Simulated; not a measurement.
# YAs: the crystal squeezed far

The task here is to estimate one member of a computed series from the others.

Program: an electronic-structure code. Level of theory: DFT PBE, with the methods named in each step. These are calculated values, not measurements.

### The system as given

It takes space group Fm-3m (No. 225, cubic). The conventional cell has a = 5.826 Å, b = 5.826 Å, c = 5.826 Å, α = 90.00°, β = 90.00°, γ = 90.00°. Y (site symmetry m-3m) has 6 As at 2.91 Å as nearest neighbours. As (site symmetry m-3m) has 6 Y at 2.91 Å as nearest neighbours.

Structure file:

```
Y As
1.0
     0.00000    2.91294    2.91294
     2.91294    0.00000    2.91294
     2.91294    2.91294    0.00000
Y As
1 1
Direct
  0.00000 0.00000 0.00000
  0.50000 0.50000 0.50000
```

Whether this phase is the stable one at these pressures isn't tested.

Atoms are numbered in the order of the input: Y1, As2.

Set-up of the first run:

File input.yaml:

```yaml
crystal:
  lattice:
    - [0.0, 2.912938004, 2.912938004]
    - [2.912938004, 0.0, 2.912938004]
    - [2.912938004, 2.912938004, 0.0]
  atoms:
    - { symbol: "Y", position: [0.0, 0.0, 0.0] }
    - { symbol: As, position: [0.5, 0.5, 0.5] }
kpoints:
  mp_grid: { grid: [11, 11, 11] }
  band_path:
    path:
      - [0.0, 0.0, 0.0]
      - [0.5, 0.0, 0.5]
      - [0.625, 0.25, 0.625]
      - [0.375, 0.375, 0.75]
      - [0.0, 0.0, 0.0]
      - [0.5, 0.5, 0.5]
      - [0.5, 0.25, 0.75]
      - [0.5, 0.0, 0.5]
    npoints: 14
scf:
  occupations: { method: fermi_dirac, width: 0.05 }
hamiltonian:
  xc: pbe
  pseudopotentials: { kind: all_electron, lapw: { basis_error: 0.001 } }
output:
  forces: true
  stress: true
  eigenvalues: true
  populations: true
```

Command:

```console
$ dft run input.yaml --threads 1 --pin off --max-ram 2048MiB --backend cpu --events-out ev --progress --plain --runs-dir out
```

Among the steps run: The reference volume, LAPW; Volume scaled by 1, crystal datasets; Volume scaled by 0.9, LAPW; Volume scaled by 0.55, LAPW; Volume scaled by 0.5, LAPW.

One of the session's tables, all rows but one given; the rest of the session is left out.

```
          method  volume over the first  volume (Å³/atom)  pressure (GPa)
            LAPW                      1            24.717           -0.02
            LAPW                    0.9            22.245            9.86
            LAPW                   0.55            13.594          144.25
            LAPW                    0.5                 ?               ?
             PAW                      1            24.717           -0.02
             PAW                    0.9            22.245            9.86
             PAW                   0.55            13.594          144.22
             PAW                    0.5            12.358          199.61
crystal datasets                      1            24.717           -0.02
```

Q: Estimate the row for LAPW, 0.5 from the others.

As computed: volume (Å³/atom): 12.358; pressure (GPa): 199.67.

Limits of these values: Rows by PAW come from runs of the same series that aren't printed here. Warnings in the runs' records: gradients without spin orbit, crystal datasets made.

Timing: 9 timed runs behind this (inputs of 2 atoms) took 3.9 to 19 s of wall time each (median 9.5 s), on one thread of Arm Neoverse V1. The hosts were shared, so the times are rough. The program was a development build.
